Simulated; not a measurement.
Runs of the program on ZrSe3. Symmetry: P2_1/m, No. 11, monoclinic system. The conventional cell has a = 5.411 Å, b = 3.749 Å, c = 9.444 Å, α = 90.00°, β = 97.48°, γ = 90.00°. Around Zr (site symmetry m) lie 8 Se at 2.72 to 2.87 Å. Around Se (site symmetry m) lie 1 Se at 2.34 Å. Se (site symmetry m) has 1 Se at 2.34 Å as nearest neighbours. Se (site symmetry m) has 4 Zr at 2.72 to 2.87 Å as nearest neighbours.

```tsv
level	cutoff (eV)	gap on the mesh (eV)	pressure (GPa)	relaxed volume (Å³/atom)	largest force (eV/Å)
RPBE	420	0.77	0.0	30.54	0.01
PBEsol	420	0.31	0.0	23.44	0.01
LDA	420	(d)	0.0	22.37	0.01
r2SCAN	500	1.03	0.0	(a)	0.01
revPBE	420	(c)	0.0	31.44	-
BLYP	420	0.84	0.0	36.85	0.01
PBE	420	(b)	0.0	26.41	-
```

Alike in all rows: task relaxation of cell and atoms; potentials or basis built-in PAW; no spin polarisation; cell relaxed; k mesh 5 × 7 × 3; smearing fermi-dirac 0.05 eV.

**Question.** Estimate the missing entries.

**Answer.** (a) 25.02; (b) 0.62; (c) 0.76; (d) 0.13.

Caveats: odd divisions of the mesh miss points on the zone boundary, where band edges often lie, so the gap on the mesh can be too wide; the plane-wave basis is chosen anew once the cell has moved, so the energies of steps on either side of that aren't comparable; the PAW data sets come from PBE, with cores solved anew for the run's functional, which leaves a small shift of forces and pressure (some runs); the volume moved by over 15 % (some runs); this functional lacks dispersion, which binds the layers, so the pressure and a relaxed spacing across them are unreliable, and here the layers came unbound (some runs); this functional lacks dispersion, which binds the layers, so the pressure and a relaxed spacing across them are unreliable (some runs).

A k mesh can miss the band edges, and the runs leave out spin-orbit coupling on Se, Zr.

Wall-clock times with 8 atoms in the input: PBEsol cell relaxation, 59 s; LDA cell relaxation, 60 s; PBE cell relaxation, 73 s; r2SCAN cell relaxation, 95 s; RPBE cell relaxation, 2.4 min; revPBE cell relaxation, 2.9 min; BLYP cell relaxation, 4.3 min. They ran on 4 threads of Arm Neoverse V1. Launch command: `dft run input.yaml --threads 4 --pin off --max-ram 11264MiB --backend cpu --events-out ev --progress --plain --runs-dir out`. The times give a sense of scale, and aren't a controlled comparison. The hosts were shared with other jobs. The program was a development build.
